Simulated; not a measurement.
# HgPd: the cost of one run

Computed with an electronic-structure code (DFT r²SCAN, scalar-relativistic, unless a step's input says otherwise).

**1. The starting structure**

Symmetry: P4/mmm, No. 123, tetragonal system. The conventional cell has a = 3.061 Å, b = 3.061 Å, c = 3.775 Å, α = 90.00°, β = 90.00°, γ = 90.00°. Hg (site symmetry 4/mmm) is surrounded by 8 Pd at 2.87 Å and 4 Hg at 3.06 Å. Pd (site symmetry 4/mmm) has 8 Hg at 2.87 Å and 4 Pd at 3.06 Å as nearest neighbours.

As a file:

```cif
data_structure
_symmetry_space_group_name_H-M 'P 1'
_symmetry_Int_Tables_number 1
_cell_length_a 3.0614
_cell_length_b 3.0614
_cell_length_c 3.7748
_cell_angle_alpha 90.000
_cell_angle_beta 90.000
_cell_angle_gamma 90.000
_cell_volume 35.38
loop_
_atom_site_label
_atom_site_type_symbol
_atom_site_fract_x
_atom_site_fract_y
_atom_site_fract_z
_atom_site_occupancy
Hg1 Hg 0.00000 0.00000 0.00000 1
Pd1 Pd 0.50000 0.50000 0.50000 1
```

Structure from a Materials Project entry, not relaxed further.

Atoms are numbered in the order of the input: Hg1, Pd2.

**2. Full-potential LAPW**

input.yaml reads:

```yaml
crystal:
  lattice:
    - [3.0613919037, 0.0, 0.0]
    - [0.0, 3.0613919037, 0.0]
    - [0.0, 0.0, 3.77477032]
  atoms:
    - { symbol: Hg, position: [0.0, 0.0, 0.0] }
    - { symbol: Pd, position: [0.5, 0.5, 0.5] }
kpoints:
  mp_grid: { grid: [12, 12, 10] }
  band_path:
    path:
      - [0.0, 0.0, 0.0]
      - [0.0, 0.5, 0.0]
      - [0.5, 0.5, 0.0]
      - [0.0, 0.0, 0.0]
      - [0.0, 0.0, 0.5]
      - [0.0, 0.5, 0.5]
      - [0.5, 0.5, 0.5]
      - [0.0, 0.0, 0.5]
      - [0.0, 0.5, 0.0]
    npoints: 14
scf:
  occupations: { method: fermi_dirac, width: 0.08 }
hamiltonian:
  xc: r2scan
  pseudopotentials: { kind: all_electron, lapw: { basis_error: 0.0005 } }
output:
  forces: true
  stress: true
  eigenvalues: true
  populations: true
  dos: { projected: true, de: 0.2, e_range: [-14, 8] }
```

On the command line:

```
$ dft run input.yaml --threads 1 --pin off --max-ram 2048MiB --backend cpu --events-out ev --progress --plain --runs-dir out
```

**Question.** How long does this run take on 1 thread of Intel Xeon 6975P-C (Granite Rapids), shared host?

About 69 s.
